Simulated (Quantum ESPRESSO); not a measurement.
# TiNi (P2_1/m) in Quantum ESPRESSO: band structure with PBEsol

Aim: the band structure of TiNi with PBEsol.

Program: Quantum ESPRESSO 7.5. These are calculated values, not measurements. Logs are shortened: lines on timing, memory, paths and dates and some standing lists are left out, and cuts for length are marked.

### 1 The structure

The structure is monoclinic, space group P2_1/m (No. 11). Conventional cell: a = 2.884 Å, b = 4.106 Å, c = 4.667 Å, α = 90.00°, β = 97.94°, γ = 90.00°. Ni (site symmetry m) is surrounded by 7 Ti at 2.51 to 2.62 Å and 4 Ni at 2.61 to 2.88 Å. Around Ti (site symmetry m) lie 7 Ni at 2.51 to 2.62 Å and 2 Ti at 2.88 Å.

### 2 Band structure, PBEsol, collinear spin, ferromagnetic start

pw.in reads:

```
&CONTROL
  calculation = 'scf'
  prefix = 'pwscf'
  outdir = './tmp'
  pseudo_dir = './pseudo'
  tprnfor = .true.
  tstress = .true.
  disk_io = 'low'
/
&SYSTEM
  ibrav = 0
  celldm(1) = 8
  nat = 4
  ntyp = 2
  ecutwfc = 45
  ecutrho = 360
  nbnd = 43
  occupations = 'smearing'
  smearing = 'fd'
  degauss = 0.00367493
  nspin = 2
  starting_magnetization(1) = 0.0556
  starting_magnetization(2) = 0.0833
/
&ELECTRONS
  conv_thr = 8d-10
  electron_maxstep = 120
  mixing_beta = 0.3
/
ATOMIC_SPECIES
Ni    58.6934 ni_pbesol_v1.4.uspp.F.UPF
Ti    47.8670 ti_pbesol_v1.4.uspp.F.UPF
CELL_PARAMETERS alat
  0.6811754031979   0.0000000000000   0.0000000000000
  0.0000000000000   0.9699491766173   0.0000000000000
 -0.1522587042250   0.0000000000000   1.0919492780622
ATOMIC_POSITIONS crystal
Ni     0.0387000000    0.7500000000    0.1748000000
Ni     0.9613000000    0.2500000000    0.8252000000
Ti     0.5887000000    0.2500000000    0.2816000000
Ti     0.4113000000    0.7500000000    0.7184000000
K_POINTS automatic
9 7 6 0 0 0
```

bands.in reads:

```
&CONTROL
  calculation = 'bands'
  prefix = 'pwscf'
  outdir = './tmp'
  pseudo_dir = './pseudo'
  disk_io = 'low'
  verbosity = 'high'
/
&SYSTEM
  ibrav = 0
  celldm(1) = 8
  nat = 4
  ntyp = 2
  ecutwfc = 45
  ecutrho = 360
  nbnd = 43
  occupations = 'smearing'
  smearing = 'fd'
  degauss = 0.00367493
  nspin = 2
  starting_magnetization(1) = 0.0556
  starting_magnetization(2) = 0.0833
/
&ELECTRONS
  conv_thr = 1d-08
  electron_maxstep = 120
  mixing_beta = 0.3
  diago_full_acc = .true.
  startingwfc = 'random'
/
ATOMIC_SPECIES
Ni    58.6934 ni_pbesol_v1.4.uspp.F.UPF
Ti    47.8670 ti_pbesol_v1.4.uspp.F.UPF
CELL_PARAMETERS alat
  0.6811754031979   0.0000000000000   0.0000000000000
  0.0000000000000   0.9699491766173   0.0000000000000
 -0.1522587042250   0.0000000000000   1.0919492780622
ATOMIC_POSITIONS crystal
Ni     0.0387000000    0.7500000000    0.1748000000
Ni     0.9613000000    0.2500000000    0.8252000000
Ti     0.5887000000    0.2500000000    0.2816000000
Ti     0.4113000000    0.7500000000    0.7184000000
K_POINTS crystal
60
 0.0000000000  0.0000000000  0.0000000000 1
 0.0000000000  0.0000000000  0.1000000000 1
 0.0000000000  0.0000000000  0.2000000000 1
 0.0000000000  0.0000000000  0.3000000000 1
 0.0000000000  0.0000000000  0.4000000000 1
 0.0000000000  0.0000000000  0.5000000000 1
-0.0582787167  0.0000000000  0.5130266622 1
-0.1165574335  0.0000000000  0.5260533245 1
-0.1748361502  0.0000000000  0.5390799867 1
-0.2331148670  0.0000000000  0.5521066489 1
-0.2913935837  0.0000000000  0.5651333111 1
-0.3496723005  0.0000000000  0.5781599734 1
-0.4079510172  0.0000000000  0.5911866356 1
-0.4662297340  0.0000000000  0.6042132978 1
-0.5000000000  0.0000000000  0.5000000000 1
-0.5000000000  0.0833333333  0.5000000000 1
-0.5000000000  0.1666666667  0.5000000000 1
-0.5000000000  0.2500000000  0.5000000000 1
-0.5000000000  0.3333333333  0.5000000000 1
-0.5000000000  0.4166666667  0.5000000000 1
-0.5000000000  0.5000000000  0.5000000000 1
-0.5337702660  0.5000000000  0.3957867022 1
-0.5253276995  0.5000000000  0.2968400266 1
-0.5168851330  0.5000000000  0.1978933511 1
-0.5084425665  0.5000000000  0.0989466755 1
-0.5000000000  0.5000000000  0.0000000000 1
-0.5000000000  0.4166666667  0.0000000000 1
-0.5000000000  0.3333333333  0.0000000000 1
-0.5000000000  0.2500000000  0.0000000000 1
-0.5000000000  0.1666666667  0.0000000000 1
-0.5000000000  0.0833333333  0.0000000000 1
-0.5000000000  0.0000000000  0.0000000000 1
-0.5084425665  0.0000000000  0.0989466755 1
-0.5168851330  0.0000000000  0.1978933511 1
-0.5253276995  0.0000000000  0.2968400266 1
-0.5337702660  0.0000000000  0.3957867022 1
-0.4662297340  0.5000000000  0.6042132978 1
-0.4144264302  0.5000000000  0.5926340425 1
-0.3626231264  0.5000000000  0.5810547872 1
-0.3108198227  0.5000000000  0.5694755319 1
-0.2590165189  0.5000000000  0.5578962766 1
-0.2072132151  0.5000000000  0.5463170213 1
-0.1554099113  0.5000000000  0.5347377659 1
-0.1036066076  0.5000000000  0.5231585106 1
-0.0518033038  0.5000000000  0.5115792553 1
 0.0000000000  0.5000000000  0.5000000000 1
 0.0000000000  0.5000000000  0.4166666667 1
 0.0000000000  0.5000000000  0.3333333333 1
 0.0000000000  0.5000000000  0.2500000000 1
 0.0000000000  0.5000000000  0.1666666667 1
 0.0000000000  0.5000000000  0.0833333333 1
 0.0000000000  0.5000000000  0.0000000000 1
 0.0000000000  0.0000000000  0.5000000000 1
 0.0000000000  0.0714285714  0.5000000000 1
 0.0000000000  0.1428571429  0.5000000000 1
 0.0000000000  0.2142857143  0.5000000000 1
 0.0000000000  0.2857142857  0.5000000000 1
 0.0000000000  0.3571428571  0.5000000000 1
 0.0000000000  0.4285714286  0.5000000000 1
 0.0000000000  0.5000000000  0.5000000000 1
```

Potentials or basis: GBRV 1.5 PBEsol.

On the command line:

```bash
$ OMP_NUM_THREADS=1 mpirun -n 2 pw.x -nk 2 -in pw.in > pw.out
$ OMP_NUM_THREADS=1 mpirun -n 2 pw.x -nk 2 -in bands.in > bands.out
```

pw.out:

```text
This program is part of the open-source Quantum ESPRESSO suite
     for quantum simulation of materials; please cite
[... 6 lines left out ...]
     using ibrav=0 with symmetry is DISCOURAGED, use correct ibrav instead

     K-points division:     npool     =       2
     Subspace diagonalization in iterative solution of the eigenvalue problem:
     a serial algorithm will be used

     G-vector sticks info
     --------------------
     sticks:   dense  smooth     PW     G-vecs:    dense   smooth      PW
     Sum        1219     611    191                42705    15073    2539

     Using Slab Decomposition

     bravais-lattice index     =            0
     lattice parameter (alat)  =       8.0000  a.u.
     unit-cell volume          =     369.3859 (a.u.)^3
     number of atoms/cell      =            4
     number of atomic types    =            2
     number of electrons       =        60.00
     number of Kohn-Sham states=           43
     kinetic-energy cutoff     =      45.0000  Ry
     charge density cutoff     =     360.0000  Ry
     scf convergence threshold =      8.0E-10
     mixing beta               =       0.3000
     number of iterations used =            8  plain     mixing
     Exchange-correlation= SLA  PW   PSX  PSC
                           (   1   4  10   8   0   0   0)

     celldm(1)=   8.000000  celldm(2)=   0.000000  celldm(3)=   0.000000
     celldm(4)=   0.000000  celldm(5)=   0.000000  celldm(6)=   0.000000

     crystal axes: (cart. coord. in units of alat)
               a(1) = (   0.681175   0.000000   0.000000 )
               a(2) = (   0.000000   0.969949   0.000000 )
               a(3) = (  -0.152259   0.000000   1.091949 )

     reciprocal axes: (cart. coord. in units 2 pi/alat)
               b(1) = (  1.468051 -0.000000  0.204701 )
               b(2) = (  0.000000  1.030982 -0.000000 )
               b(3) = (  0.000000  0.000000  0.915793 )

     PseudoPot. # 1 for Ni read from file:
     ni_pbesol_v1.4.uspp.F.UPF
     Pseudo is Ultrasoft + core correction, Zval = 18.0
     Generated by new atomic code, or converted to UPF format
     Using radial grid of  865 points,  6 beta functions with:
                l(1) =   0
                l(2) =   0
                l(3) =   1
                l(4) =   1
                l(5) =   2
                l(6) =   2
     Q(r) pseudized with 10 coefficients,  rinner =    0.980   0.980   0.980
                                                       0.980   0.980

     PseudoPot. # 2 for Ti read from file:
     ti_pbesol_v1.4.uspp.F.UPF
     Pseudo is Ultrasoft + core correction, Zval = 12.0
     Generated by new atomic code, or converted to UPF format
     Using radial grid of  851 points,  6 beta functions with:
                l(1) =   0
                l(2) =   0
                l(3) =   1
                l(4) =   1
                l(5) =   2
                l(6) =   2
     Q(r) pseudized with  6 coefficients,  rinner =    1.000   1.000   1.000
                                                       1.000   1.000

     atomic species   valence    mass     pseudopotential
     Ni               18.00    58.69340     Ni( 1.00)
     Ti               12.00    47.86700     Ti( 1.00)

     Starting magnetic structure
     atomic species   magnetization
     Ni              0.056
     Ti              0.083

      4 Sym. Ops., with inversion, found ( 2 have fractional translation)

   Cartesian axes

     site n.     atom                  positions (alat units)
         1        Ni     tau(   1) = (  -0.0002533   0.7274619   0.1908727  )
         2        Ni     tau(   2) = (   0.5291700   0.2424873   0.9010765  )
         3        Ti     tau(   3) = (   0.3581319   0.2424873   0.3074929  )
         4        Ti     tau(   4) = (   0.1707848   0.7274619   0.7844564  )

     number of k points=   112  Fermi-Dirac smearing, width (Ry)=  0.0037

     Number of k-points >= 100: set verbosity='high' to print them.

     Dense  grid:    42705 G-vectors     FFT dimensions: (  36,  48,  54)

     Smooth grid:    15073 G-vectors     FFT dimensions: (  24,  36,  40)

     Check: negative core charge=   -0.000014
     Generating pointlists ...
     new r_m :   0.2450 (alat units)  1.9603 (a.u.) for type    1
     new r_m :   0.2450 (alat units)  1.9603 (a.u.) for type    2

     Initial potential from superposition of free atoms

     starting charge      53.9999, renormalised to      60.0000

     negative rho (up, down):  1.292E-03 1.093E-03
     Starting wfcs are   46 randomized atomic wfcs

     Self-consistent Calculation

     iteration #  1     ecut=    45.00 Ry     beta= 0.30
     Davidson diagonalization with overlap
     ethr =  1.00E-02,  avg # of iterations =  6.1

     negative rho (up, down):  3.722E-04 3.435E-04

     total energy              =    -884.28435008 Ry
     estimated scf accuracy    <     133.53738356 Ry

     total magnetization       =     0.47 Bohr mag/cell
     absolute magnetization    =     0.57 Bohr mag/cell

     iteration #  2     ecut=    45.00 Ry     beta= 0.30
     Davidson diagonalization with overlap
     ethr =  1.00E-02,  avg # of iterations =  3.9

     negative rho (up, down):  4.998E-04 4.745E-04

     total energy              =    -926.01236701 Ry
     estimated scf accuracy    <      50.44186191 Ry

     total magnetization       =     0.16 Bohr mag/cell
     absolute magnetization    =     0.20 Bohr mag/cell

     iteration #  3     ecut=    45.00 Ry     beta= 0.30
     Davidson diagonalization with overlap
     ethr =  1.00E-02,  avg # of iterations =  2.2

     negative rho (up, down):  6.871E-04 7.253E-04

     total energy              =    -923.70422660 Ry
     estimated scf accuracy    <      14.38696949 Ry

     total magnetization       =     0.27 Bohr mag/cell
     absolute magnetization    =     0.28 Bohr mag/cell

     iteration #  4     ecut=    45.00 Ry     beta= 0.30
     Davidson diagonalization with overlap
     ethr =  1.00E-02,  avg # of iterations =  3.0

     negative rho (up, down):  1.669E-03 1.789E-03

     total energy              =    -924.15160186 Ry
     estimated scf accuracy    <       1.45419055 Ry

     total magnetization       =     0.31 Bohr mag/cell
     absolute magnetization    =     0.32 Bohr mag/cell

     iteration #  5     ecut=    45.00 Ry     beta= 0.30
     Davidson diagonalization with overlap
     ethr =  2.42E-03,  avg # of iterations =  3.8

     negative rho (up, down):  7.654E-04 7.826E-04

     total energy              =    -921.55100743 Ry
     estimated scf accuracy    <      17.31048143 Ry

     total magnetization       =    -0.34 Bohr mag/cell
     absolute magnetization    =     0.35 Bohr mag/cell

     iteration #  6     ecut=    45.00 Ry     beta= 0.30
     Davidson diagonalization with overlap
     ethr =  2.42E-03,  avg # of iterations =  2.9

     negative rho (up, down):  7.614E-04 8.041E-04

     total energy              =    -924.52102921 Ry
     estimated scf accuracy    <       0.19196519 Ry

     total magnetization       =     0.22 Bohr mag/cell
     absolute magnetization    =     0.25 Bohr mag/cell
[... 127 lines left out ...]
     total energy              =    -924.58297956 Ry
     estimated scf accuracy    <       0.00000009 Ry

     total magnetization       =    -0.00 Bohr mag/cell
     absolute magnetization    =     0.00 Bohr mag/cell

     iteration # 18     ecut=    45.00 Ry     beta= 0.30
     Davidson diagonalization with overlap
     ethr =  1.55E-10,  avg # of iterations =  2.1

     negative rho (up, down):  6.473E-04 6.467E-04

     total energy              =    -924.58297960 Ry
     estimated scf accuracy    <       0.00000005 Ry

     total magnetization       =    -0.00 Bohr mag/cell
     absolute magnetization    =     0.00 Bohr mag/cell

     iteration # 19     ecut=    45.00 Ry     beta= 0.30
     Davidson diagonalization with overlap
     ethr =  8.67E-11,  avg # of iterations =  1.5

     negative rho (up, down):  6.472E-04 6.469E-04

     total energy              =    -924.58297961 Ry
     estimated scf accuracy    <       0.00000002 Ry

     total magnetization       =    -0.00 Bohr mag/cell
     absolute magnetization    =     0.00 Bohr mag/cell

     iteration # 20     ecut=    45.00 Ry     beta= 0.30
     Davidson diagonalization with overlap
     ethr =  3.10E-11,  avg # of iterations =  1.4

     negative rho (up, down):  6.471E-04 6.470E-04

     total energy              =    -924.58297962 Ry
     estimated scf accuracy    <          4.2E-09 Ry

     total magnetization       =    -0.00 Bohr mag/cell
     absolute magnetization    =     0.00 Bohr mag/cell

     iteration # 21     ecut=    45.00 Ry     beta= 0.30
     Davidson diagonalization with overlap
     ethr =  6.97E-12,  avg # of iterations =  2.0

     negative rho (up, down):  6.471E-04 6.470E-04

     Magnetic moment per site  (integrated on atomic sphere of radius R)
     atom   1 (R=0.245)  charge= 16.8161  magn=  0.0000
     atom   2 (R=0.245)  charge= 16.8161  magn=  0.0000
     atom   3 (R=0.245)  charge=  9.8363  magn= -0.0000
     atom   4 (R=0.245)  charge=  9.8363  magn= -0.0000

     End of self-consistent calculation

     Number of k-points >= 100: set verbosity='high' to print the bands.

     the Fermi energy is    15.6087 ev

!    total energy              =    -924.58297962 Ry
     estimated scf accuracy    <          6.2E-10 Ry
     smearing contrib. (-TS)   =      -0.00202872 Ry
     internal energy E=F+TS    =    -924.58095090 Ry

     The total energy is F=E-TS. E is the sum of the following terms:
     one-electron contribution =    -537.36994218 Ry
     hartree contribution      =     298.01272681 Ry
     xc contribution           =    -106.06801053 Ry
     ewald contribution        =    -579.15572499 Ry

     total magnetization       =    -0.00 Bohr mag/cell
     absolute magnetization    =     0.00 Bohr mag/cell

     convergence has been achieved in  21 iterations

     negative rho (up, down):  6.471E-04 6.470E-04

     Forces acting on atoms (cartesian axes, Ry/au):

     atom    1 type  1   force =     0.00300383    0.00000000   -0.00442638
     atom    2 type  1   force =    -0.00300383    0.00000000    0.00442638
     atom    3 type  2   force =    -0.00190360    0.00000000   -0.00035836
     atom    4 type  2   force =     0.00190360    0.00000000    0.00035836

     Total force =     0.008046     Total SCF correction =     0.000014

     Computing stress (Cartesian axis) and pressure

     negative rho (up, down):  6.471E-04 6.470E-04
          total   stress  (Ry/bohr**3)                   (kbar)     P=      -59.54
  -0.00030673   0.00000000  -0.00005122          -45.12        0.00       -7.53
   0.00000000  -0.00049591   0.00000000            0.00      -72.95        0.00
  -0.00005122   0.00000000  -0.00041154           -7.53        0.00      -60.54

=------------------------------------------------------------------------------=
   JOB DONE.
=------------------------------------------------------------------------------=
```

It took 5.6 min on 2 MPI ranks of Arm Neoverse V2, shared host; peak memory 0.54 GiB.

What came out:

* Free energy: -12579.5923 eV
* Pressure: -6.0 GPa
* Largest force: 0.138 eV/Å
* Band gap on the k mesh: none (metal or under the smearing width)
* Net moment: 0.00 μB per cell
* Absolute moment: 0.00 μB per cell
* Valence electrons inside the program's atomic spheres: Ni 16.82; Ti 9.84

Forces in eV/Å, atoms in the order of the input:
```
Ni   0.077  0.000 -0.114
Ni  -0.077  0.000  0.114
Ti  -0.049  0.000 -0.009
Ti   0.049  0.000  0.009
```

Levels at the corners of the path, in eV from the Fermi level:
Spin up:
```tsv
point	band 28	band 29	band 30	band 31	band 32	band 33
Γ	-1.38	-0.41	0.19	0.31	0.40	1.21
Y	-1.65	-0.70	0.16	0.18	0.39	0.57
H	-1.14	-0.91	-0.42	-0.10	0.72	1.32
C	-1.08	-0.82	-0.40	-0.20	0.72	1.37
E	-0.64	0.16	0.16	0.45	0.45	0.79
M1	-0.71	-0.15	-0.15	0.62	0.62	0.89
A	-0.94	-0.52	-0.52	-0.24	-0.24	1.00
X	-1.26	-1.14	-0.68	-0.20	0.34	0.93
H1	-1.14	-0.91	-0.42	-0.10	0.72	1.32
M	-0.71	-0.15	-0.15	0.62	0.62	0.89
D	-1.61	-1.13	-1.13	0.05	0.05	1.23
Z	-1.60	-0.64	-0.64	0.55	0.55	1.04
Y	-1.65	-0.70	0.16	0.18	0.39	0.57
D	-1.61	-1.13	-1.13	0.05	0.05	1.23
```
Spin down:
```tsv
point	band 28	band 29	band 30	band 31	band 32	band 33
Γ	-1.38	-0.41	0.19	0.31	0.40	1.21
Y	-1.65	-0.70	0.16	0.18	0.39	0.57
H	-1.14	-0.91	-0.42	-0.10	0.72	1.32
C	-1.08	-0.82	-0.40	-0.20	0.72	1.37
E	-0.64	0.16	0.16	0.45	0.45	0.79
M1	-0.71	-0.15	-0.15	0.62	0.62	0.89
A	-0.94	-0.52	-0.52	-0.24	-0.24	1.00
X	-1.26	-1.14	-0.68	-0.20	0.34	0.93
H1	-1.14	-0.91	-0.42	-0.10	0.72	1.32
M	-0.71	-0.15	-0.15	0.62	0.62	0.89
D	-1.61	-1.13	-1.13	0.05	0.05	1.23
Z	-1.60	-0.64	-0.64	0.55	0.55	1.04
Y	-1.65	-0.70	0.16	0.18	0.39	0.57
D	-1.61	-1.13	-1.13	0.05	0.05	1.23
```

### 3 For comparison

An earlier run on the cell as given: functional PBEsol; potentials or basis GBRV 1.5 PBEsol; cutoff 612 eV; density cutoff 4898 eV; k mesh 9 × 7 × 6; occupations fermi-dirac, width 0.05 eV; collinear spin, ferromagnetic start; starting moments [1.0, 1.0, 1.0, 1.0] μB.

* Pressure: -6.0 GPa
* Largest force: 0.138 eV/Å
* Band gap on the k mesh: none (metal or under the smearing width)
* Net moment: 0.00 μB per cell
* Absolute moment: 0.00 μB per cell
* Valence electrons inside the program's atomic spheres: Ni 16.82; Ti 9.84
